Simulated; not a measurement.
# Strain response of Mo₂N

Method: DFT r2SCAN, scalar-relativistic, plane waves, PAW. Settings: 500 eV cutoff, 12×12×4 k-mesh, Gaussian smearing of 0.10 eV, no spin polarisation.

The relaxed crystal:

```yaml
crystal:
  lattice:
    - [2.88057, 0.00000, 0.00000]
    - [-1.44029, 2.49465, 0.00000]
    - [0.00000, 0.00000, 14.97250]
  atoms:
    - { symbol: Mo, position: [0.33333, 0.66667, 0.90950] }
    - { symbol: Mo, position: [0.00000, 0.00000, 0.75717] }
    - { symbol: Mo, position: [0.00000, 0.00000, 0.24283] }
    - { symbol: Mo, position: [0.66667, 0.33333, 0.09050] }
    - { symbol: Mo, position: [0.66667, 0.33333, 0.57617] }
    - { symbol: Mo, position: [0.33333, 0.66667, 0.42383] }
    - { symbol: N, position: [0.00000, 0.00000, 0.00000] }
    - { symbol: N, position: [0.66667, 0.33333, 0.33333] }
    - { symbol: N, position: [0.33333, 0.66667, 0.66667] }
```

Deformation: shear that moves c along a by the strain times its height over the a-b plane, the cell held and the atoms relaxed, all within the symmetry that the strain leaves. Energies are extrapolated to zero smearing. Stress is positive in compression, on the Cartesian axes of the cell above. On this cell's mesh the reference holds a stress of up to 0.41 GPa.

A cell with an odd number of electrons and no spin polarisation is a metal by construction and may be lower with spin.

Strains computed: +2.0, +4.0 %.

**Question.** At which strain does the energy stand 1.4 meV/atom over the relaxed crystal with σxx = -0.28, σyy = 0.04, σzz = 0.45, σyz = -0.05, σxz = -1.85, σxy = 0.86 GPa?

**Answer.** +2.0 %.

Wall-clock times with 9 atoms in the input, where recorded: r2SCAN single point, 71 s on one thread of AMD EPYC 7R43 (Zen 3); r2SCAN relaxation (2 runs), 9.5 to 12 min each on one thread of virtual AMD Turin (Zen 5). Launch command: `dft run input.yaml --threads 1 --pin off --max-ram 2560MiB --backend cpu --events-out ev --progress --plain --runs-dir out`. This isn't a like-for-like benchmark. The hosts were shared, and the program was a development build.
